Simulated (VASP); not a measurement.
# Al2Ru (I4/mmm) in VASP: notebook, part 6 of 8

VASP 6.6.1. Earlier steps stand in the parts before.

## 71. Equation of state, PBE, 14.12 Å³/atom

File INCAR:

```
SYSTEM = Al2Ru
ADDGRID  = .FALSE.      
ALGO     = Normal         ! electronic algorithm
EDIFF    = 1E-6           ! SCF threshold, eV
ENCUT    = 350            ! plane-wave cutoff, eV
GGA      = PE             ! functional
ISIF     = 2              ! what is computed and relaxed
ISMEAR   = 1              ! smearing method
LASPH    = .TRUE.         ! aspherical terms in the spheres
LCHARG   = .FALSE.        ! write CHGCAR
LREAL    = .FALSE.        ! projectors in reciprocal space
LWAVE    = .FALSE.        ! write WAVECAR
NELM     = 100            ! most SCF steps
PREC     = Accurate       ! precision mode
SIGMA    = 0.1            ! smearing width, eV
```

File KPOINTS:

```
k-points
0
G
  7 7 7
  0 0 0
```

File POSCAR:

```
Al2Ru
1.0
   -1.5758723438      1.5758723438      4.2636083640
    1.5758723438     -1.5758723438      4.2636083640
    1.5758723438      1.5758723438     -4.2636083640
Ru Al
1 2
Direct
    0.0000000000      0.0000000000      0.0000000000
    0.3407978100      0.3407978100      0.0000000000
    0.6592021900      0.6592021900      0.0000000000
```

Launch:

```
$ cat potpaw_PBE.64/Ru_pv/POTCAR potpaw_PBE.64/Al/POTCAR > POTCAR
$ mpirun -np 1 vasp_std > vasp.out
```

Run time: 15 s. Hardware: 1 thread of Intel Xeon 6975P-C (Granite Rapids), shared host; peak memory 0.16 GiB.

These settings aren't checked as converged: the numbers below hold their error.

What came out:

```
Free energy            : -18.7085 eV
Pressure               : -1.9 GPa
Largest force          : 0.036 eV/Å
Band gap on the k mesh : 0.20 eV, indirect (least direct gap 0.66 eV)
```

Caveat: an odd mesh through Γ misses points on the zone boundary, where band edges often lie.

## 72. Equation of state, PBE, 13.30 Å³/atom

INCAR, as its differences from that of step 71:

```diff
@@ -4,3 +4,3 @@
 EDIFF    = 1E-6           ! SCF threshold, eV
-ENCUT    = 350            ! plane-wave cutoff, eV
+ENCUT    = 700            ! plane-wave cutoff, eV
 GGA      = PE             ! functional
```

File KPOINTS:

```
k-points
0
G
  5 5 5
  0 0 0
```

File POSCAR:

```
Al2Ru
1.0
   -1.5446587077      1.5446587077      4.1791581733
    1.5446587077     -1.5446587077      4.1791581733
    1.5446587077      1.5446587077     -4.1791581733
Ru Al
1 2
Direct
    0.0000000000      0.0000000000      0.0000000000
    0.3407978100      0.3407978100      0.0000000000
    0.6592021900      0.6592021900      0.0000000000
```

Potentials or basis: VASP PAW PBE potentials, release 64 (Ru_pv, Al).

Launch:

```
$ cat potpaw_PBE.64/Ru_pv/POTCAR potpaw_PBE.64/Al/POTCAR > POTCAR
$ mpirun -np 1 vasp_std > vasp.out
```

Wall time 20 s (1 thread of Intel Xeon 6975P-C (Granite Rapids), shared host); peak memory 0.24 GiB.

The run converged, but some of its settings lie outside the range that counts as converged, so its numbers aren't taken as properties of the crystal.

What came out:

| Property | Result |
| --- | --- |
| Free energy | -18.6579 eV |
| Pressure | 10.2 GPa |
| Largest force | 0.106 eV/Å |
| Band gap on the k mesh | 0.08 eV, indirect (least direct gap 1.11 eV) |

Caveat: the k mesh is coarse (spacing up to 0.58 Å⁻¹), so the values aren't converged; an odd mesh through Γ misses points on the zone boundary, where band edges often lie.

## 73. Equation of state, PBE, 14.12 Å³/atom

INCAR is that of step 72.

KPOINTS is that of step 72.

File POSCAR:

```
Al2Ru
1.0
   -1.5758723438      1.5758723438      4.2636083640
    1.5758723438     -1.5758723438      4.2636083640
    1.5758723438      1.5758723438     -4.2636083640
Ru Al
1 2
Direct
    0.0000000000      0.0000000000      0.0000000000
    0.3407978100      0.3407978100      0.0000000000
    0.6592021900      0.6592021900      0.0000000000
```

Launch:

```
$ cat potpaw_PBE.64/Ru_pv/POTCAR potpaw_PBE.64/Al/POTCAR > POTCAR
$ mpirun -np 1 vasp_std > vasp.out
```

Run time: 24 s. Hardware: 1 thread of Intel Xeon 6975P-C (Granite Rapids), shared host; peak memory 0.25 GiB.

These settings aren't checked as converged: the numbers below hold their error.

Results:

```
Free energy            : -18.7222 eV
Pressure               : -1.2 GPa
Largest force          : 0.101 eV/Å
Band gap on the k mesh : 0.06 eV, indirect (least direct gap 1.07 eV)
```

Caveat: the k mesh is coarse (spacing up to 0.56 Å⁻¹), so the values aren't converged; an odd mesh through Γ misses points on the zone boundary, where band edges often lie.

## 74. Equation of state, PBE, 13.30 Å³/atom

INCAR, as its differences from that of step 73:

```diff
@@ -4,3 +4,3 @@
 EDIFF    = 1E-6           ! SCF threshold, eV
-ENCUT    = 700            ! plane-wave cutoff, eV
+ENCUT    = 250            ! plane-wave cutoff, eV
 GGA      = PE             ! functional
```

File KPOINTS:

```
k-points
0
G
  9 9 9
  0 0 0
```

File POSCAR:

```
Al2Ru
1.0
   -1.5446587077      1.5446587077      4.1791581733
    1.5446587077     -1.5446587077      4.1791581733
    1.5446587077      1.5446587077     -4.1791581733
Ru Al
1 2
Direct
    0.0000000000      0.0000000000      0.0000000000
    0.3407978100      0.3407978100      0.0000000000
    0.6592021900      0.6592021900      0.0000000000
```

Launch:

```
$ cat potpaw_PBE.64/Ru_pv/POTCAR potpaw_PBE.64/Al/POTCAR > POTCAR
$ mpirun -np 1 vasp_std > vasp.out
```

Run time: 10 s. Hardware: 1 thread of Intel Xeon 6975P-C (Granite Rapids), shared host; peak memory 0.14 GiB.

These settings aren't checked as converged: the numbers below hold their error.

Results:

* Free energy: -18.6112 eV
* Largest force: 0.162 eV/Å
* Band gap on the k mesh: none (metal or under the smearing width)

Caveat: the cutoff is under 1.25 times the usual one of these potentials, so pressure, stress and relaxed cells hold a basis-set (Pulay) error.

## 75. Equation of state, PBE, 14.12 Å³/atom

INCAR is that of step 74.

KPOINTS is that of step 74.

File POSCAR:

```
Al2Ru
1.0
   -1.5758723438      1.5758723438      4.2636083640
    1.5758723438     -1.5758723438      4.2636083640
    1.5758723438      1.5758723438     -4.2636083640
Ru Al
1 2
Direct
    0.0000000000      0.0000000000      0.0000000000
    0.3407978100      0.3407978100      0.0000000000
    0.6592021900      0.6592021900      0.0000000000
```

Potentials or basis: VASP PAW PBE potentials, release 64 (Ru_pv, Al).

Launch:

```
$ cat potpaw_PBE.64/Ru_pv/POTCAR potpaw_PBE.64/Al/POTCAR > POTCAR
$ mpirun -np 1 vasp_std > vasp.out
```

Wall time 15 s (1 thread of Intel Xeon 6975P-C (Granite Rapids), shared host); peak memory 0.16 GiB.

The run converged, but some of its settings lie outside the range that counts as converged, so its numbers aren't taken as properties of the crystal.

Results:

| Property | Result |
| --- | --- |
| Free energy | -18.6804 eV |
| Largest force | 0.033 eV/Å |
| Band gap on the k mesh | none (metal or under the smearing width) |

Caveat: the cutoff is under 1.25 times the usual one of these potentials, so pressure, stress and relaxed cells hold a basis-set (Pulay) error.

## 76. Equation of state, PBE, 13.30 Å³/atom

INCAR, as its differences from that of step 75:

```diff
@@ -4,3 +4,3 @@
 EDIFF    = 1E-6           ! SCF threshold, eV
-ENCUT    = 250            ! plane-wave cutoff, eV
+ENCUT    = 450            ! plane-wave cutoff, eV
 GGA      = PE             ! functional
```

File KPOINTS:

```
k-points
0
G
  7 7 7
  0 0 0
```

File POSCAR:

```
Al2Ru
1.0
   -1.5446587077      1.5446587077      4.1791581733
    1.5446587077     -1.5446587077      4.1791581733
    1.5446587077      1.5446587077     -4.1791581733
Ru Al
1 2
Direct
    0.0000000000      0.0000000000      0.0000000000
    0.3407978100      0.3407978100      0.0000000000
    0.6592021900      0.6592021900      0.0000000000
```

Launch:

```
$ cat potpaw_PBE.64/Ru_pv/POTCAR potpaw_PBE.64/Al/POTCAR > POTCAR
$ mpirun -np 1 vasp_std > vasp.out
```

Wall time 17 s (1 thread of Intel Xeon 6975P-C (Granite Rapids), shared host); peak memory 0.2 GiB.

The run converged, but some of its settings lie outside the range that counts as converged, so its numbers aren't taken as properties of the crystal.

What came out:

- Free energy: -18.6500 eV
- Pressure: 10.1 GPa
- Largest force: 0.164 eV/Å
- Band gap on the k mesh: 0.22 eV, indirect (least direct gap 0.70 eV)

Caveat: an odd mesh through Γ misses points on the zone boundary, where band edges often lie.

## 77. Equation of state, PBE, 14.12 Å³/atom

INCAR is that of step 76.

KPOINTS is that of step 76.

File POSCAR:

```
Al2Ru
1.0
   -1.5758723438      1.5758723438      4.2636083640
    1.5758723438     -1.5758723438      4.2636083640
    1.5758723438      1.5758723438     -4.2636083640
Ru Al
1 2
Direct
    0.0000000000      0.0000000000      0.0000000000
    0.3407978100      0.3407978100      0.0000000000
    0.6592021900      0.6592021900      0.0000000000
```

Launch:

```
$ cat potpaw_PBE.64/Ru_pv/POTCAR potpaw_PBE.64/Al/POTCAR > POTCAR
$ mpirun -np 1 vasp_std > vasp.out
```

It took 17 s on 1 thread of Intel Xeon 6975P-C (Granite Rapids), shared host; peak memory 0.2 GiB.

These settings aren't checked as converged: the numbers below hold their error.

Results:

* Free energy: -18.7138 eV
* Pressure: -1.3 GPa
* Largest force: 0.038 eV/Å
* Band gap on the k mesh: 0.20 eV, indirect (least direct gap 0.66 eV)

Caveat: an odd mesh through Γ misses points on the zone boundary, where band edges often lie.

## 78. Equation of state, PBE, 13.30 Å³/atom

INCAR, as its differences from that of step 77:

```diff
@@ -4,3 +4,3 @@
 EDIFF    = 1E-6           ! SCF threshold, eV
-ENCUT    = 450            ! plane-wave cutoff, eV
+ENCUT    = 900            ! plane-wave cutoff, eV
 GGA      = PE             ! functional
```

File KPOINTS:

```
k-points
0
G
  5 5 5
  0 0 0
```

File POSCAR:

```
Al2Ru
1.0
   -1.5446587077      1.5446587077      4.1791581733
    1.5446587077     -1.5446587077      4.1791581733
    1.5446587077      1.5446587077     -4.1791581733
Ru Al
1 2
Direct
    0.0000000000      0.0000000000      0.0000000000
    0.3407978100      0.3407978100      0.0000000000
    0.6592021900      0.6592021900      0.0000000000
```

Potentials or basis: VASP PAW PBE potentials, release 64 (Ru_pv, Al).

Launch:

```
$ cat potpaw_PBE.64/Ru_pv/POTCAR potpaw_PBE.64/Al/POTCAR > POTCAR
$ mpirun -np 1 vasp_std > vasp.out
```

It took 29 s on 1 thread of Intel Xeon 6975P-C (Granite Rapids), shared host; peak memory 0.31 GiB.

The run converged, but some of its settings lie outside the range that counts as converged, so its numbers aren't taken as properties of the crystal.

What came out:

```yaml
Free_energy: -18.6579 eV
Pressure: 10.2 GPa
Largest_force: 0.106 eV/Å
Band_gap_on_the_k_mesh: 0.08 eV, indirect (least direct gap 1.11 eV)
```

Caveat: the k mesh is coarse (spacing up to 0.58 Å⁻¹), so the values aren't converged; an odd mesh through Γ misses points on the zone boundary, where band edges often lie.

## 79. Equation of state, PBE, 14.12 Å³/atom

INCAR is that of step 78.

KPOINTS is that of step 78.

File POSCAR:

```
Al2Ru
1.0
   -1.5758723438      1.5758723438      4.2636083640
    1.5758723438     -1.5758723438      4.2636083640
    1.5758723438      1.5758723438     -4.2636083640
Ru Al
1 2
Direct
    0.0000000000      0.0000000000      0.0000000000
    0.3407978100      0.3407978100      0.0000000000
    0.6592021900      0.6592021900      0.0000000000
```

Launch:

```
$ cat potpaw_PBE.64/Ru_pv/POTCAR potpaw_PBE.64/Al/POTCAR > POTCAR
$ mpirun -np 1 vasp_std > vasp.out
```

Run time: 31 s. Hardware: 1 thread of Intel Xeon 6975P-C (Granite Rapids), shared host; peak memory 0.31 GiB.

These settings aren't checked as converged: the numbers below hold their error.

Results:

```yaml
Free_energy: -18.7221 eV
Pressure: -1.2 GPa
Largest_force: 0.101 eV/Å
Band_gap_on_the_k_mesh: 0.06 eV, indirect (least direct gap 1.07 eV)
```

Caveat: the k mesh is coarse (spacing up to 0.56 Å⁻¹), so the values aren't converged; an odd mesh through Γ misses points on the zone boundary, where band edges often lie.

## 80. Equation of state, PBE, 13.30 Å³/atom

INCAR, as its differences from that of step 79:

```diff
@@ -4,3 +4,3 @@
 EDIFF    = 1E-6           ! SCF threshold, eV
-ENCUT    = 900            ! plane-wave cutoff, eV
+ENCUT    = 300            ! plane-wave cutoff, eV
 GGA      = PE             ! functional
```

File KPOINTS:

```
k-points
0
G
  9 9 9
  0 0 0
```

File POSCAR:

```
Al2Ru
1.0
   -1.5446587077      1.5446587077      4.1791581733
    1.5446587077     -1.5446587077      4.1791581733
    1.5446587077      1.5446587077     -4.1791581733
Ru Al
1 2
Direct
    0.0000000000      0.0000000000      0.0000000000
    0.3407978100      0.3407978100      0.0000000000
    0.6592021900      0.6592021900      0.0000000000
```

Launch:

```
$ cat potpaw_PBE.64/Ru_pv/POTCAR potpaw_PBE.64/Al/POTCAR > POTCAR
$ mpirun -np 1 vasp_std > vasp.out
```

Wall time 18 s (1 thread of Intel Xeon 6975P-C (Granite Rapids), shared host); peak memory 0.16 GiB.

These settings aren't checked as converged: the numbers below hold their error.

What came out:

| Quantity | Value |
| --- | --- |
| Free energy | -18.6386 eV |
| Pressure | 9.8 GPa |
| Largest force | 0.158 eV/Å |
| Band gap on the k mesh | none (metal or under the smearing width) |

## 81. Equation of state, PBE, 14.12 Å³/atom

INCAR is that of step 80.

KPOINTS is that of step 80.

File POSCAR:

```
Al2Ru
1.0
   -1.5758723438      1.5758723438      4.2636083640
    1.5758723438     -1.5758723438      4.2636083640
    1.5758723438      1.5758723438     -4.2636083640
Ru Al
1 2
Direct
    0.0000000000      0.0000000000      0.0000000000
    0.3407978100      0.3407978100      0.0000000000
    0.6592021900      0.6592021900      0.0000000000
```

Potentials or basis: VASP PAW PBE potentials, release 64 (Ru_pv, Al).

Launch:

```
$ cat potpaw_PBE.64/Ru_pv/POTCAR potpaw_PBE.64/Al/POTCAR > POTCAR
$ mpirun -np 1 vasp_std > vasp.out
```

It took 16 s on 1 thread of Intel Xeon 6975P-C (Granite Rapids), shared host; peak memory 0.16 GiB.

The run converged, but some of its settings lie outside the range that counts as converged, so its numbers aren't taken as properties of the crystal.

Results:

```yaml
Free_energy: -18.7062 eV
Pressure: -1.5 GPa
Largest_force: 0.037 eV/Å
Band_gap_on_the_k_mesh: none (metal or under the smearing width)
```

## 82. Equation of state, PBE, 13.30 Å³/atom

INCAR, as its differences from that of step 81:

```diff
@@ -4,3 +4,3 @@
 EDIFF    = 1E-6           ! SCF threshold, eV
-ENCUT    = 300            ! plane-wave cutoff, eV
+ENCUT    = 550            ! plane-wave cutoff, eV
 GGA      = PE             ! functional
```

File KPOINTS:

```
k-points
0
G
  7 7 7
  0 0 0
```

File POSCAR:

```
Al2Ru
1.0
   -1.5446587077      1.5446587077      4.1791581733
    1.5446587077     -1.5446587077      4.1791581733
    1.5446587077      1.5446587077     -4.1791581733
Ru Al
1 2
Direct
    0.0000000000      0.0000000000      0.0000000000
    0.3407978100      0.3407978100      0.0000000000
    0.6592021900      0.6592021900      0.0000000000
```

Launch:

```
$ cat potpaw_PBE.64/Ru_pv/POTCAR potpaw_PBE.64/Al/POTCAR > POTCAR
$ mpirun -np 1 vasp_std > vasp.out
```

Wall time 21 s (1 thread of Intel Xeon 6975P-C (Granite Rapids), shared host); peak memory 0.2 GiB.

The run converged, but some of its settings lie outside the range that counts as converged, so its numbers aren't taken as properties of the crystal.

What came out:

* Free energy: -18.6505 eV
* Pressure: 10.1 GPa
* Largest force: 0.163 eV/Å
* Band gap on the k mesh: 0.22 eV, indirect (least direct gap 0.70 eV)

Caveat: an odd mesh through Γ misses points on the zone boundary, where band edges often lie.

## 83. Equation of state, PBE, 14.12 Å³/atom

INCAR is that of step 82.

KPOINTS is that of step 82.

File POSCAR:

```
Al2Ru
1.0
   -1.5758723438      1.5758723438      4.2636083640
    1.5758723438     -1.5758723438      4.2636083640
    1.5758723438      1.5758723438     -4.2636083640
Ru Al
1 2
Direct
    0.0000000000      0.0000000000      0.0000000000
    0.3407978100      0.3407978100      0.0000000000
    0.6592021900      0.6592021900      0.0000000000
```

Launch:

```
$ cat potpaw_PBE.64/Ru_pv/POTCAR potpaw_PBE.64/Al/POTCAR > POTCAR
$ mpirun -np 1 vasp_std > vasp.out
```

Wall time 30 s (1 thread of Intel Xeon 6975P-C (Granite Rapids), shared host); peak memory 0.24 GiB.

The run converged, but some of its settings lie outside the range that counts as converged, so its numbers aren't taken as properties of the crystal.

What came out:

```yaml
Free_energy: -18.7141 eV
Pressure: -1.3 GPa
Largest_force: 0.038 eV/Å
Band_gap_on_the_k_mesh: 0.20 eV, indirect (least direct gap 0.66 eV)
```

Caveat: an odd mesh through Γ misses points on the zone boundary, where band edges often lie.

## 84. Equation of state, PBE, 13.30 Å³/atom

INCAR, as its differences from that of step 83:

```diff
@@ -4,3 +4,3 @@
 EDIFF    = 1E-6           ! SCF threshold, eV
-ENCUT    = 550            ! plane-wave cutoff, eV
+ENCUT    = 350            ! plane-wave cutoff, eV
 GGA      = PE             ! functional
```

File KPOINTS:

```
k-points
0
G
  9 9 9
  0 0 0
```

File POSCAR:

```
Al2Ru
1.0
   -1.5446587077      1.5446587077      4.1791581733
    1.5446587077     -1.5446587077      4.1791581733
    1.5446587077      1.5446587077     -4.1791581733
Ru Al
1 2
Direct
    0.0000000000      0.0000000000      0.0000000000
    0.3407978100      0.3407978100      0.0000000000
    0.6592021900      0.6592021900      0.0000000000
```

Potentials or basis: VASP PAW PBE potentials, release 64 (Ru_pv, Al).

Launch:

```
$ cat potpaw_PBE.64/Ru_pv/POTCAR potpaw_PBE.64/Al/POTCAR > POTCAR
$ mpirun -np 1 vasp_std > vasp.out
```

Run time: 23 s. Hardware: 1 thread of Intel Xeon 6975P-C (Granite Rapids), shared host; peak memory 0.17 GiB.

The run converged, but some of its settings lie outside the range that counts as converged, so its numbers aren't taken as properties of the crystal.

What came out:

```
Free energy            : -18.6442 eV
Pressure               : 9.4 GPa
Largest force          : 0.155 eV/Å
Band gap on the k mesh : none (metal or under the smearing width)
```

## 85. Equation of state, PBE, 14.12 Å³/atom

INCAR is that of step 84.

KPOINTS is that of step 84.

File POSCAR:

```
Al2Ru
1.0
   -1.5758723438      1.5758723438      4.2636083640
    1.5758723438     -1.5758723438      4.2636083640
    1.5758723438      1.5758723438     -4.2636083640
Ru Al
1 2
Direct
    0.0000000000      0.0000000000      0.0000000000
    0.3407978100      0.3407978100      0.0000000000
    0.6592021900      0.6592021900      0.0000000000
```

Launch:

```
$ cat potpaw_PBE.64/Ru_pv/POTCAR potpaw_PBE.64/Al/POTCAR > POTCAR
$ mpirun -np 1 vasp_std > vasp.out
```

Run time: 28 s. Hardware: 1 thread of Intel Xeon 6975P-C (Granite Rapids), shared host; peak memory 0.17 GiB.

The run converged, but some of its settings lie outside the range that counts as converged, so its numbers aren't taken as properties of the crystal.

What came out:

| Quantity | Value |
| --- | --- |
| Free energy | -18.7085 eV |
| Pressure | -1.9 GPa |
| Largest force | 0.043 eV/Å |
| Band gap on the k mesh | none (metal or under the smearing width) |

## 86. Equation of state, PBE, 13.30 Å³/atom

INCAR, as its differences from that of step 85:

```diff
@@ -4,3 +4,3 @@
 EDIFF    = 1E-6           ! SCF threshold, eV
-ENCUT    = 350            ! plane-wave cutoff, eV
+ENCUT    = 450            ! plane-wave cutoff, eV
 GGA      = PE             ! functional
```

KPOINTS is that of step 85.

File POSCAR:

```
Al2Ru
1.0
   -1.5446587077      1.5446587077      4.1791581733
    1.5446587077     -1.5446587077      4.1791581733
    1.5446587077      1.5446587077     -4.1791581733
Ru Al
1 2
Direct
    0.0000000000      0.0000000000      0.0000000000
    0.3407978100      0.3407978100      0.0000000000
    0.6592021900      0.6592021900      0.0000000000
```

Launch:

```
$ cat potpaw_PBE.64/Ru_pv/POTCAR potpaw_PBE.64/Al/POTCAR > POTCAR
$ mpirun -np 1 vasp_std > vasp.out
```

Run time: 36 s. Hardware: 1 thread of Intel Xeon 6975P-C (Granite Rapids), shared host; peak memory 0.21 GiB.

These settings aren't checked as converged: the numbers below hold their error.

Results:

```yaml
Free_energy: -18.6503 eV
Pressure: 10.0 GPa
Largest_force: 0.151 eV/Å
Band_gap_on_the_k_mesh: none (metal or under the smearing width)
```

(Part 6 of 8 ends here.)
